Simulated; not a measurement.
Two-dimensional strain map in ZnO

Theory: DFT PBE, scalar-relativistic, plane waves, PAW. The runs took a 420 eV cutoff, a Γ-centred 12×12×6 mesh and Gaussian smearing (0.05 eV). No spin polarisation. Energies are free energies at this smearing, counted from the undisturbed cell; pressure is positive in compression.

Reference structure (relaxed at this level):

```xyz
4
Lattice="3.2795 0.0000 0.0000 -1.6397 2.8401 0.0000 0.0000 0.0000 5.2931" Properties=species:S:1:pos:R:3 pbc="T T T"
Zn    0.0000    1.8934    0.0080
Zn    1.6397    0.9467    2.6545
O     0.0000    1.8934    2.0146
O     1.6397    0.9467    4.6611
```

The cell is strained by p along both x and y and by q along z, fractional coordinates fixed. Points are written (p, q).

p was sampled at -0.080, -0.040, 0.000, 0.040, 0.080 and q at -0.080, -0.040, 0.000, 0.040, 0.080.

Task: Where on the computed points is the energy highest, and how high?

Result: At (-0.080, -0.080): 381.3 meV/atom.

Task: Away from (0, 0), which computed point is lowest?

Result: (0.000, 0.040): 14.0 meV/atom.

The map, in meV/atom:

| p \ q | -0.080 | -0.040 | 0.000 | 0.040 | 0.080 |
| --- | --- | --- | --- | --- | --- |
| -0.080 | 381.3 | 269.4 | 210.6 | 188.8 | 192.6 |
| -0.040 | 169.0 | 82.3 | 45.9 | 44.1 | 66.1 |
| 0.000 | 84.0 | 18.3 | 0.0 | 14.0 | 50.0 |
| 0.040 | 85.5 | 38.2 | 35.2 | 62.4 | 109.6 |
| 0.080 | 144.5 | 113.7 | 124.3 | 162.9 | 219.6 |

Run times: 25 of the runs behind this (PBE single point; inputs of 4 atoms) took 3.8 to 7.9 s of wall time each (median 5.1 s), on 1 to 2 threads of Arm Neoverse V1 or Intel Xeon Platinum 8488C (Sapphire Rapids). Launch command of the longest: `dft run input.yaml --threads 2 --pin off --max-ram 5120MiB --backend cpu --events-out ev --progress --plain --runs-dir out`. The hosts were shared, so the times are rough. The program was a development build.
